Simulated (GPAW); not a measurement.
Runs of GPAW 26.7.0 on LiCl. It takes space group Fm-3m (No. 225, cubic). The conventional cell has a = 5.130 Å, b = 5.130 Å, c = 5.130 Å, α = 90.00°, β = 90.00°, γ = 90.00°. Around Cl (site symmetry m-3m) lie 6 Li at 2.56 Å. Li (site symmetry m-3m) has 6 Cl at 2.56 Å as nearest neighbours. 

```csv
task,level,potentials or basis,cell,k mesh,cutoff (eV),optimizer,fmax,max steps,convergence,hybrids on these orbitals,gap on the mesh (eV),pressure (GPa),V0 of scaled cells (Å³/atom),relaxed volume (Å³/atom),B0 (GPa)
relaxation of cell and atoms,PBEsol+D3(BJ),"PAW data sets generated in the run's folder for this functional, pw",relaxed,9 × 9 × 9,800,BFGS,0.02 eV/Å,60,density=1e-05 forces=0.0001,-,6.66,0.0,-,15.44,-
one-shot levels of the hybrid HSE06,LDA,"the program's PAW data sets (release 1.2.1) made for this functional, pw",as given,6 × 6 × 6,600,-,-,-,-,"["HSE06", "YS-PBE0", "HSE03"]",5.99,-2.9,-,-,-
equation of state,PBEsol+D4,"PAW data sets generated in the run's folder for this functional, pw",as given,7 × 7 × 7,800,-,-,-,-,-,-,-,(b),-,36
relaxation of cell and atoms,revPBE+D4,"the program's PAW data sets (release 1.2.1) made for this functional, pw",relaxed,9 × 9 × 9,800,BFGS,0.05 eV/Å,60,density=1e-05 forces=0.0001,-,6.61,0.0,-,16.61,-
equation of state,AM05,"PAW data sets generated in the run's folder for this functional, pw",as given,7 × 7 × 7,800,-,-,-,-,-,-,-,16.84,-,(a)
band structure,BP86,"PAW data sets generated in the run's folder for this functional, pw",as given,7 × 7 × 7,800,-,-,-,-,-,6.34,0.8,-,-,-
relaxation of cell and atoms,PBE+D3(BJ),"GPAW PAW data sets (gpaw-data 1.2.1), pw",relaxed,9 × 9 × 9,800,LBFGS,0.02 eV/Å,40,density=1e-05 forces=0.0001,-,6.64,0.1,-,16.01,-
equation of state,PBE+D3(BJ),"GPAW PAW data sets (gpaw-data 1.2.1), pw",as given,7 × 7 × 7,800,-,-,-,-,-,-,-,16.07,-,38
band structure,GLLB-SC,"the program's PAW data sets (release 1.2.1) made for this functional, pw",as given,7 × 7 × 7,800,-,-,-,-,-,10.40,-,-,-,-
relaxation of cell and atoms,PBE,"GPAW PAW data sets (gpaw-data 1.2.1), pw",relaxed,9 × 9 × 9,800,LBFGS,0.01 eV/Å,40,density=1e-05 forces=0.0001,-,6.24,0.0,-,(d),-
equation of state,PBE+D3,"GPAW PAW data sets (gpaw-data 1.2.1), pw",as given,7 × 7 × 7,800,-,-,-,-,-,-,-,(c),-,35
single point,PBEsol,"PAW data sets generated in the run's folder for this functional, pw",as given,9 × 9 × 9,800,-,-,-,-,-,6.12,-1.2,-,-,-
```

Alike in all rows: no spin polarisation; smearing fermi-dirac 0.05 eV.

Fill in the values left out.

(a) 31; (b) 15.99; (c) 16.51; (d) 17.12.

Caveats: an odd mesh through Γ misses points on the zone boundary, where band edges often lie (some runs); the real-space grid changes only in steps as the cell moves (some runs); the cutoff is short for stress and forces, so pressures can be off by a GPa or more (some runs); energy and the plain gap are those of the semilocal run (some runs); the hybrids' values are one shot on its orbitals and mesh (some runs); the GLLB-SC gap is the Kohn-Sham gap of the path plus the derivative discontinuity (some runs); a model potential gives levels but no total energy (some runs).

Not every run made on this cell is shown here.

Run times: 12 timed runs behind this (inputs of 2 atoms) took 7.8 s to 7 min of wall time each (median 41 s), on one thread of various AMD EPYC, Arm Neoverse and Intel Xeon processors. Of these: PBEsol single point, 7.8 s; GLLB-SC band structure, 14 s; PBE+D3(BJ) cell relaxation, 27 s; PBE+D3(BJ) equation of state, 47 s; AM05 equation of state, 52 s; revPBE+D4 cell relaxation, 68 s. Each time covers all that its run computed. The hosts were shared with other jobs, which can slow a run.
